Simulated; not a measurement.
**YZn: the effect of target pressure**

The system is YZn.

```
Y Zn
1.0
     3.56000    0.00000    0.00000
     0.00000    3.56000    0.00000
     0.00000    0.00000    3.56000
Y Zn
1 1
Cartesian
  0.0000 0.0000 0.0000
  1.7800 1.7800 1.7800
```

Alike in all runs:

| Quantity | Value |
| --- | --- |
| Program | unnamed code |
| Task | relaxation of cell and atoms |
| Functional | PBE |
| Potentials or basis | built-in PAW |
| Cutoff | 420 eV (not typed: the program's choice for these potentials) |
| k mesh | 8 × 8 × 8 |
| Occupations | fermi-dirac, width 0.05 eV |
| Spin | no spin polarisation |

Each run relaxes the cell or the atoms first.

```tsv
target pressure	target pressure	relaxed volume (Å³/atom)
0 GPa	-	22.95
2 GPa	2 GPa	22.25
5 GPa	5 GPa	21.36
10 GPa	10 GPa	20.18
20 GPa	20 GPa	?
30 GPa	30 GPa	17.23
```

What does the run with target pressure 20 GPa give?

Relaxed volume 18.45 Å³/atom.

Worked out: In Murnaghan's law V^(-B') rises as a straight line in P. The other rows fit best with B' = 3.4, V0 = 22.95 Å³/atom and B0 = 62 GPa, which gives 18.45 Å³/atom at 20 GPa, against the run's 18.45.

Caveats: the plane-wave basis is chosen anew once the cell has moved, so the energies of steps on either side of that aren't comparable; the volume moved by over 15 % (some runs).

Time and hardware: 6 timed runs behind this (PBE cell relaxation; inputs of 2 atoms) needed 3.3 to 4.6 s of wall time each (median 3.7 s), on 2 threads of Arm Neoverse V1 or Arm Neoverse V2. Launch command: `dft run input.yaml --threads 2 --pin off --max-ram 5632MiB --backend cpu --events-out ev --progress --plain --runs-dir out`. The hosts were shared, and the program was a development build.
